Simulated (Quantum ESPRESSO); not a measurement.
## NiPt3 under changes of volume

One of the cells (14.323 Å³/atom); the others are scaled copies at fixed shape and fractional positions:

```
Pt Ni
1.0
     3.85504    0.00000    0.00000
     0.00000    3.85504    0.00000
     0.00000    0.00000    3.85504
Pt Ni
3 1
Direct
  0.50000 0.50000 0.00000
  0.50000 0.00000 0.50000
  0.00000 0.50000 0.50000
  0.00000 0.00000 0.00000
```

The cell comes from a database or a generator and needn't be the stable form of this composition.

```yaml
Program: Quantum ESPRESSO 7.5
Functional: PBEsol
Potentials_or_basis: GBRV 1.5 PBEsol
Cutoff: 612 eV
Density_cutoff: 4898 eV
k_mesh: 7 × 7 × 7
Occupations: fermi-dirac, width 0.05 eV
Spin: collinear spin, ferromagnetic start
Starting_moments: "[0.0, 0.0, 0.0, 1.0] μB"
```

```tsv
volume (Å³/atom)	energy over the lowest point (meV/atom)	pressure (GPa)	moment (μB per cell)
13.463	15.38	10.3	0.83
13.750	2.21	3.7	0.87
14.036	0.00	-2.0	0.90
14.323	7.46	-7.1	0.94
14.609	?	?	?
14.896	46.90	-15.4	1.02
15.182	76.86	-18.8	1.06
```

Q: What does the run at 14.609 Å³/atom give?

A: Energy over the lowest point 23.45 meV/atom; pressure -11.5 GPa; moment 0.98 μB per cell.

Worked out: A Birch-Murnaghan fit of order 3 (a polynomial in V^(-2/3)) to the other rows has its minimum at 13.95 Å³/atom with B0 = V·E''(V) = 272 GPa and B' = 5.2. It gives 23.40 meV/atom at 14.609 Å³/atom, against the run's 23.45, and -dE/dV = -11.1 GPa, against -11.5. A straight line through the other rows of the moment, of slope 0.134 μB per Å³/atom, gives 0.98 μB, against the run's 0.98.

Energies are extrapolated to zero smearing.

Run times: 7 timed runs behind this (PBEsol single point; inputs of 4 atoms) needed 32 to 40 s of wall time each (median 37 s), on 2 MPI ranks of Arm Neoverse V2. Launch command: `OMP_NUM_THREADS=1 mpirun -n 2 pw.x -nk 2 -in pw.in > pw.out`. The hosts were shared, so the times are rough.
